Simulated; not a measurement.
Below is a relaxed structure of PdPt. The cell was found from a structure generator's guess, not taken from experiment.

Computed with an electronic-structure code, DFT PBE, scalar-relativistic, plane waves, PAW. Cutoff 420 eV, Γ-centred mesh, Gaussian smearing, no spin polarisation.

```
Pd Pt
1.0
     2.68951    0.00000    0.00000
    -1.34476    2.32919    0.00000
     0.00000    0.00000    5.33468
Pd Pt
1 1
Direct
  0.00000 0.00000 0.00000
  0.00000 0.00000 0.50000
```

Formation energies are uncorrected and refer to the elements' standard structures at the same level.

Question: Find its symmetry and describe it.

Answer: P6/mmm (No. 191). Conventional cell: a = 2.690 Å, c = 5.335 Å. Pd is surrounded by 2 Pt at 2.67 Å and 6 Pd at 2.69 Å; Pt is surrounded by 2 Pd at 2.67 Å and 6 Pt at 2.69 Å.

Question: What is its formation energy per atom?

Answer: +0.18 eV/atom. A positive value: parting into the elements would lower its energy.

Question: Is it a metal?

Answer: Yes, bands cross the Fermi level on the 24×24×10 mesh.

The last run used a 24×24×10 mesh (in the run's order of axes) for its 2-atom cell and Gaussian smearing of 0.10 eV. These runs have no spin–orbit coupling, which can matter for Pt. Symmetry constrained the relaxation, so the result can be a saddle point. Another cell of PdPt relaxed alike, in R-3m (a Materials Project cell), lies 216 meV/atom lower, so this cell isn't the stable form at this level.

Wall time of the runs with 2 atoms in the input, where recorded: PBE single point (2 runs), 0.63 to 2.3 s each; PBE cell relaxation (3 runs), 6.8 s to 2.3 min each. They ran on one thread of Intel Xeon 6975P-C (Granite Rapids). This isn't a like-for-like benchmark. The hosts were shared with other jobs. The program was a development build.
